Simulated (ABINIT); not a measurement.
BiO:

```
Bi O
1.0
     1.99990    1.15464    3.12233
    -1.99990    1.15464    3.12233
     0.00000   -2.30928    3.12233
Bi O
1 1
Cartesian
  0.0000 0.0000 0.0681
  0.0000 0.0000 2.5078
```

The cell comes from a database or a generator and needn't be the stable form of this composition.

Base run:

| Item | Value |
| --- | --- |
| Program | ABINIT 10.8.3 (patched build) |
| Functional | PW91 |
| Potentials or basis | JTH PAW PBE v2.0 |
| Cutoff | 762 eV |
| k mesh | 8 × 8 × 8 |
| Occupations | fermi-dirac, width 0.05 eV |
| Spin | no spin polarisation |

Its results: band gap on the k mesh none (metal or under the smearing width); pressure -0.5 GPa; largest force 0.014 eV/Å.

Q: After a change of settings the same cell gave: band gap on the k mesh none (metal or under the smearing width); pressure 1.3 GPa; largest force 0.004 eV/Å. Which change was it?
A. functional from PW91 to PBEsol
B. functional from PW91 to LDA
C. functional from PW91 to WC
D. functional from PW91 to revPBE

A: D.

revPBE binds less tightly than PW91, so the same cell stands under more pressure.

Caveats: the PAW data sets were made with another functional, which shifts forces and pressure a little; spin-orbit coupling is left out, which moves the levels of the heavy elements; an odd number of electrons without spin polarisation forces a metal; a magnetic or distorted state may lie lower.

Runs at the PBE level aren't shown here.

Cost: 10 timed runs behind this (inputs of 2 atoms) took 1.7 to 6.7 min of wall time each (median 1.9 min), on one thread of Arm Neoverse V1. Among them: revPBE single point, 1.7 min; LDA single point, 1.7 min; PW91 single point, 1.8 min; WC single point, 1.9 min; PBEsol single point, 1.9 min. Launch command: `abinit run.abi > log 2>&1`. The times give a sense of scale, and aren't a controlled comparison. The hosts were shared with other jobs.
